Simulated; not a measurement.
# SiO2 (P3_121): further runs

One crystal, SiO2, is run at these levels: PBE, LDA; tasks: band structure.

All numbers are computed with an electronic-structure code; they aren't measurements. Logs are shortened: lines on timing, memory, paths and dates and some standing lists are left out, and cuts for length are marked.

**1. The structure**

The structure is trigonal, space group P3_121 (No. 152). The conventional cell has a = 4.915 Å, b = 4.915 Å, c = 5.431 Å, α = 90.00°, β = 90.00°, γ = 120.00°. Si (site symmetry 2) has 4 O at 1.61 to 1.62 Å as nearest neighbours. Around O (site symmetry 1) lie 2 Si at 1.61 to 1.62 Å.

The cell comes from a database or a generator and needn't be the stable form of this composition.

**2. Band structure, PBE**

input.yaml

```yaml
crystal:
  lattice:
    - [4.9149661767, 0.0, 0.0]
    - [-2.4574830884, 4.2564855678, 0.0]
    - [0.0, 0.0, 5.43130114]
  atoms:
    - { symbol: Si, position: [0.46891141, 0.0, 0.3333333333] }
    - { symbol: Si, position: [0.0, 0.46891141, 0.6666666667] }
    - { symbol: Si, position: [0.53108859, 0.53108859, 0.0] }
    - { symbol: O, position: [0.85582882, 0.58660571, 0.8817756867] }
    - { symbol: O, position: [0.73077689, 0.14417118, 0.5484423533] }
    - { symbol: O, position: [0.41339429, 0.26922311, 0.21510902] }
    - { symbol: O, position: [0.14417118, 0.73077689, 0.4515576467] }
    - { symbol: O, position: [0.58660571, 0.85582882, 0.1182243133] }
    - { symbol: O, position: [0.26922311, 0.41339429, 0.78489098] }
hamiltonian:
  xc: pbe
  pseudopotentials: { kind: paw }
kpoints:
  mp_grid: { grid: [6, 6, 5] }
  band_path:
    path:
      - [[0.0, 0.0, 0.0], [0.5, 0.0, 0.0], [0.3333333333, 0.3333333333, 0.0], [0.0, 0.0, 0.0], [0.0, 0.0, 0.5], [0.5, 0.0, 0.5], [0.3333333333, 0.3333333333, 0.5], [0.0, 0.0, 0.5]]
      - [[0.5, 0.0, 0.5], [0.5, 0.0, 0.0]]
      - [[0.3333333333, 0.3333333333, 0.0], [0.3333333333, 0.3333333333, 0.5]]
    npoints: 10
scf:
  occupations: { method: fermi_dirac, width: 0.05 }
  n_extra_bands: 22
output:
  forces: true
  stress: true
  eigenvalues: true
  fatbands: true
```

Potentials or basis: built-in PAW.

Command:

```sh
$ dft run input.yaml --threads 4 --pin off --max-ram 11264MiB --backend cpu --events-out ev --progress --plain --runs-dir out
```

What it wrote:

```text
Warning: RAYON_NUM_THREADS=4 ignored (pool sized by the plan → 4); use --threads N
scf.n_extra_bands = 22 over 24 filled bands (N_el = 48.0): the run solves 46 bands
Engine: dft, x86_64-unknown-linux-gnu
Pseudopotentials: kind: paw
Pseudopotential: Si, paw, valence charge 4, recommended cutoff 420 eV (normal), Si.paw
Pseudopotential: O, paw, valence charge 6, recommended cutoff 420 eV (normal), O.paw
Functional definition: PBE
  parameter kappa = 0.804
  parameter beta = 0.06672455060314922
  exchange = pbe_x(kappa = kappa, mu = beta*pi^2/3)
  correlation = pbe_c(beta = beta)
Crystal: 9 atoms, lattice volume = 113.625 Å³
Basis set: ecut = 420 eV, 2209 PW (Γ), exchange–correlation on 72×72×80 points (8 copies of the dense FFT grid, shifted against one another)
Bands: 46, of which v1, the nominal top of the filled ones, is band 24 counted from 1 (23 counted from 0)
Symmetry: 6 space group operations
Space group: P3121 (ITA 152), of the structure as read, at distance tolerance 4.8e-5 Å
k-points: 27 of 180 (time reversal used)
Non-local potential: Si, projectors of the file, l = 0: 2, l = 1: 2, l = 2: 2
Non-local potential: O, projectors of the file, l = 0: 2, l = 1: 2, l = 2: 1
PAW form: soft (Blöchl's): semilocal exchange-correlation on the pseudo side does not see the compensation charge
PAW one-centre angular grid: Si, 110 points (default); XC on 64 Gauss nodes
PAW one-centre angular grid: O, 110 points (default); XC on 64 Gauss nodes
Initial density: superposition of atomic densities (neutral atoms: chi_scale 0, normalization atom), corrected by the library's trained network
Initial wavefunctions: pseudopotential atomic-orbital guess
Functional: x = pbe(κ = 0.804, μ = 0.2195149727645171), c = pbe(β = 0.06672455060314922)
SCF iter   1: F=—  HF=-5322.149571 eV  |F-HF|=—  |Δ(HF+E_count)|=         —  Δρ=1.35e-3  dr2=1.12e-3  ethr=1.77e-3  ⟨swp⟩=6.0  Hψ=6497  notcnv=0  defer=232
preconditioner: auto → Resta (q_TF=auto, 2.363 Å⁻¹)  ε∞=2.5  [insulator: Δε(μ)=5.943 eV  Ē_g=19.908 eV  σ=0.050 eV  W_gap=1.00  n_scr=22 (ndim 8)  ℏωp=24.1 eV  f_vac=0.113  D(μ)=0.00/eV (n_scr^D=0)  ε∞_Penn≈2.5]
SCF iter   2: F=—  HF=-5322.151730 eV  |F-HF|=—  |Δ(HF+E_count)|=   2.16e-3  Δρ=6.05e-4  dr2=1.37e-4  ethr=2.34e-6  ⟨swp⟩=3.0  Hψ=2354  notcnv=0  defer=339
SCF iter   3: F=—  HF=-5322.152136 eV  |F-HF|=—  |Δ(HF+E_count)|=   4.06e-4  Δρ=2.76e-4  dr2=3.26e-5  ethr=2.86e-7  ⟨swp⟩=2.1  Hψ=1293  notcnv=0  defer=339
SCF iter   4: F=—  HF=-5322.152266 eV  |F-HF|=—  |Δ(HF+E_count)|=   1.30e-4  Δρ=3.76e-5  dr2=1.06e-6  ethr=6.79e-8  ⟨swp⟩=2.0  Hψ=1474  notcnv=0  defer=339
SCF iter   5: F=—  HF=-5322.152268 eV  |F-HF|=—  |Δ(HF+E_count)|=   2.18e-6  Δρ=1.19e-5  dr2=1.45e-7  ethr=2.20e-9  ⟨swp⟩=2.3  Hψ=1322  notcnv=0  defer=339
SCF iter   6: F=-5322.152268 eV  HF=-5322.152268 eV  |F-HF|=6.77e-9  |Δ(HF+E_count)|=   3.96e-7  Δρ=1.61e-6  dr2=2.30e-9  ethr=2.08e-10  ⟨swp⟩=12.9  Hψ=7443  notcnv=0
SCF 1 converged in 6 iterations: F = -5322.152268 eV  dr2 = 2.30e-9
NSCF: frozen V_eff on 93 k-points
SCF converged after 6 iterations
Free energy (F): -5322.152268 eV
Harris-Foulkes:  -5322.152268 eV  (|F-HF|=6.77e-9)
Internal energy: -5322.152268 eV  (E = F + TS)
E sigma→0 (E₀):  -5322.152268 eV
Fermi energy:    5.558925 eV
--- Per-component energies (eV) ---
  E_band       = -206.187091
  E_kinetic    = 1209.511592
  E_local      = -2953.242197  (includes V_loc(G=0)·N_el)
  E_nonlocal   = 361.063287
  E_hartree    = 1059.326364
  E_xc         = -613.376938
  E_vxc        = -712.044694  (∫ρ·V_xc dr)
  E_paw        = -2494.068479  (= ΣΔE_a)
  E_vpaw       = -230.143627  (= ΣTr[D̂ρ^β])
  E_aug_tail   = 0.015639  (compensation charges beyond the density's cutoff)
  E_ewald      = -1891.381536
  E_smearing   = -0.000000  (= −TS)
  E_closure    = 0.000000  (closes the sum)
  Σ components = -5322.152268   (vs F -5322.152268, Δ=0.00e0)
--- Forces (eV/Å), atoms counted from 1 ---
  atom   1  Si     0.02125680     0.00000000     0.00000000
  atom   2  Si    -0.01062840     0.01840893    -0.00000000
  atom   3  Si    -0.01062840    -0.01840893     0.00000000
  atom   4  O      0.10214303     0.22661005     0.13872207
  atom   5  O      0.14517854    -0.20176348     0.13872207
  atom   6  O     -0.24732157    -0.02484656     0.13872207
  atom   7  O     -0.24732157     0.02484656    -0.13872207
  atom   8  O      0.14517854     0.20176348    -0.13872207
  atom   9  O      0.10214303    -0.22661005    -0.13872207
  max |Σ_I F_I| component: 8.33e-17 eV/Å
--- Stress (GPa, compression-positive) ---
        5.578794       0.000000       0.000000
        0.000000       5.578794      -0.000000
        0.000000      -0.000000       5.373466
  P = ⅓ Tr σ = 5.5104 GPa (55.104 kbar)
--- Band table (eV; the first three rows and the last of 27) ---
  k-point 0: bands = ["-16.8836", "-15.3702", "-15.3702", "-14.7175", "-14.6906", "-14.6906", "-5.6992", "-5.6992", "-2.8926", "-2.8486", "-2.6804", "-2.6804", "-0.4160", "-0.4160", "-0.1646", "0.0660", "1.0378", "1.0378", "1.0631", "1.5009", "1.5009", "1.8102", "2.1993", "2.1993", "8.4470", "11.7847", "11.7847", "12.2502", "12.2502", "13.4532", "14.1455", "14.7002", "15.1054", "15.1054", "15.7368", "15.7368", "16.5511", "17.3956", "17.4164", "17.4164", "17.5236", "17.5236", "19.1059", "19.1059", "20.3324", "21.0189"]
  k-point 1: bands = ["-16.8060", "-15.8110", "-14.9943", "-14.7168", "-14.7023", "-14.6778", "-6.3610", "-4.8825", "-3.0475", "-2.9195", "-2.8878", "-2.3802", "-0.5013", "-0.2278", "-0.1144", "0.1990", "0.8525", "0.9621", "1.0264", "1.1384", "1.4832", "1.9095", "2.2389", "2.3814", "8.8403", "11.6100", "11.8175", "11.8631", "12.5811", "13.4229", "13.6961", "14.7480", "14.7825", "15.0345", "15.6097", "16.1414", "16.3816", "16.9070", "17.4128", "17.6569", "17.7638", "17.9380", "18.6267", "19.6856", "20.1904", "20.2133"]
  k-point 2: bands = ["-16.5816", "-16.2355", "-14.7733", "-14.7147", "-14.7103", "-14.6692", "-6.7337", "-4.0721", "-3.4299", "-3.0373", "-3.0102", "-2.1441", "-0.3483", "-0.1308", "-0.0786", "0.4169", "0.6118", "0.6854", "0.8174", "0.9958", "1.3346", "2.1524", "2.3749", "2.3899", "9.8168", "10.9630", "11.5899", "11.8798", "12.5902", "13.0655", "13.9147", "14.2912", "14.2951", "15.3739", "15.5498", "16.2066", "16.3859", "16.5351", "17.0860", "17.9781", "18.0329", "18.2287", "18.5926", "19.6683", "20.2249", "20.2460"]
  k-point 26: bands = ["-16.2942", "-15.7811", "-15.5654", "-14.8060", "-14.7658", "-14.7365", "-5.3892", "-4.9048", "-4.0050", "-2.7016", "-2.4604", "-2.4374", "-0.7404", "-0.3008", "-0.2761", "0.5385", "0.5679", "0.6056", "1.4356", "1.4363", "1.6086", "1.8331", "1.8780", "2.0710", "11.3902", "12.0694", "12.2382", "12.5404", "12.6772", "12.7460", "13.4849", "13.5974", "14.0935", "14.1468", "14.4038", "14.6869", "15.9941", "16.5002", "17.1658", "18.4595", "18.8145", "19.3738", "19.4257", "19.7631", "20.2339", "20.3843"]
```

It took 22 s on 4 threads of Intel Xeon at 2.50GHz (Skylake/Cascade Lake), shared host; peak memory 0.57 GiB.

Results:

```
Free energy             : -5322.1523 eV
Pressure                : 5.5 GPa
Largest force           : 0.285 eV/Å
Band gap on the k mesh  : 5.95 eV, indirect (least direct gap 6.25 eV)
Band gap along the path : 5.95 eV, indirect (least direct gap 6.23 eV)
```

Forces on the atoms (eV/Å):
```
Si   0.021  0.000  0.000
Si  -0.011  0.018  0.000
Si  -0.011 -0.018  0.000
O    0.102  0.227  0.139
O    0.145 -0.202  0.139
O   -0.247 -0.025  0.139
O   -0.247  0.025 -0.139
O    0.145  0.202 -0.139
O    0.102 -0.227 -0.139
```

Levels at the corners of the path, in eV from the valence-band top:
| point | band 20 | band 21 | band 22 | band 23 | band 24 | band 25 | band 26 | band 27 | band 28 | band 29 |
| --- | --- | --- | --- | --- | --- | --- | --- | --- | --- | --- |
| Γ | -1.00 | -1.00 | -0.69 | -0.30 | -0.30 | 5.95 | 9.28 | 9.28 | 9.75 | 9.75 |
| M | -1.09 | -1.01 | -0.76 | -0.27 | -0.04 | 8.21 | 8.95 | 9.65 | 9.70 | 10.55 |
| K | -1.20 | -1.20 | -0.43 | -0.43 | 0.00 | 8.87 | 8.87 | 9.37 | 10.39 | 10.52 |
| Γ | -1.00 | -1.00 | -0.69 | -0.30 | -0.30 | 5.95 | 9.28 | 9.28 | 9.75 | 9.75 |
| A | -1.51 | -1.19 | -0.22 | -0.22 | -0.09 | 7.90 | 7.90 | 9.05 | 9.69 | 9.69 |
| L | -1.13 | -0.87 | -0.84 | -0.59 | -0.18 | 8.82 | 9.31 | 9.66 | 9.83 | 10.18 |
| H | -0.93 | -0.93 | -0.75 | -0.57 | -0.57 | 8.90 | 9.76 | 9.76 | 10.05 | 10.05 |
| A | -1.51 | -1.19 | -0.22 | -0.22 | -0.09 | 7.90 | 7.90 | 9.05 | 9.69 | 9.69 |
| L | -1.13 | -0.87 | -0.84 | -0.59 | -0.18 | 8.82 | 9.31 | 9.66 | 9.83 | 10.18 |
| M | -1.09 | -1.01 | -0.76 | -0.27 | -0.04 | 8.21 | 8.95 | 9.65 | 9.70 | 10.55 |
| K | -1.20 | -1.20 | -0.43 | -0.43 | 0.00 | 8.87 | 8.87 | 9.37 | 10.39 | 10.52 |
| H | -0.93 | -0.93 | -0.75 | -0.57 | -0.57 | 8.90 | 9.76 | 9.76 | 10.05 | 10.05 |

Caveat: the pressure holds a Pulay correction of +0.6 GPa for the finite cutoff.

**3. Band structure, LDA**

input.yaml: that of step 2 with these lines changed.

```diff
@@ -16,3 +16,3 @@
 hamiltonian:
-  xc: pbe
+  xc: lda
   pseudopotentials: { kind: paw }
```

Potentials or basis: built-in PAW.

Command:

```sh
$ dft run input.yaml --threads 4 --pin off --max-ram 11264MiB --backend cpu --events-out ev --progress --plain --runs-dir out
```

Run time: 22 s. Hardware: 4 threads of Intel Xeon at 2.50GHz (Skylake/Cascade Lake), shared host; peak memory 0.56 GiB.

The run converged. Its results:

* Free energy: -5168.1466 eV
* Pressure: -2.0 GPa
* Largest force: 0.060 eV/Å
* Band gap on the k mesh: 5.71 eV, indirect (least direct gap 6.02 eV)
* Band gap along the path: 5.71 eV, indirect (least direct gap 6.00 eV)

Forces in eV/Å, atoms in the order of the input:
```
Si   0.006  0.000  0.000
Si  -0.003  0.005  0.000
Si  -0.003 -0.005  0.000
O   -0.043 -0.035 -0.022
O   -0.009  0.055 -0.022
O    0.052 -0.020 -0.022
O    0.052  0.020  0.022
O   -0.009 -0.055  0.022
O   -0.043  0.035  0.022
```

Stress tensor (GPa, compression positive):
```
-1.88  0.00  0.00
 0.00 -1.88  0.00
 0.00  0.00 -2.23
```

Levels at the corners of the path, in eV from the valence-band top:
```csv
point,band 21,band 22,band 23,band 24,band 25,band 26,band 27,band 28
Γ,-1.01,-0.70,-0.31,-0.31,5.71,8.99,8.99,9.47
M,-1.03,-0.77,-0.27,-0.04,7.98,8.69,9.39,9.40
K,-1.22,-0.43,-0.43,0.00,8.62,8.62,9.11,10.12
Γ,-1.01,-0.70,-0.31,-0.31,5.71,8.99,8.99,9.47
A,-1.21,-0.22,-0.22,-0.09,7.65,7.65,8.68,9.42
L,-0.89,-0.85,-0.60,-0.18,8.66,9.10,9.32,9.47
H,-0.94,-0.77,-0.58,-0.58,8.77,9.45,9.45,9.77
A,-1.21,-0.22,-0.22,-0.09,7.65,7.65,8.68,9.42
L,-0.89,-0.85,-0.60,-0.18,8.66,9.10,9.32,9.47
M,-1.03,-0.77,-0.27,-0.04,7.98,8.69,9.39,9.40
K,-1.22,-0.43,-0.43,0.00,8.62,8.62,9.11,10.12
H,-0.94,-0.77,-0.58,-0.58,8.77,9.45,9.45,9.77
```

Caveat: the pressure holds a Pulay correction of +0.8 GPa for the finite cutoff; the PAW data sets come from PBE, with cores solved anew for the run's functional, which leaves a small shift of forces and pressure.
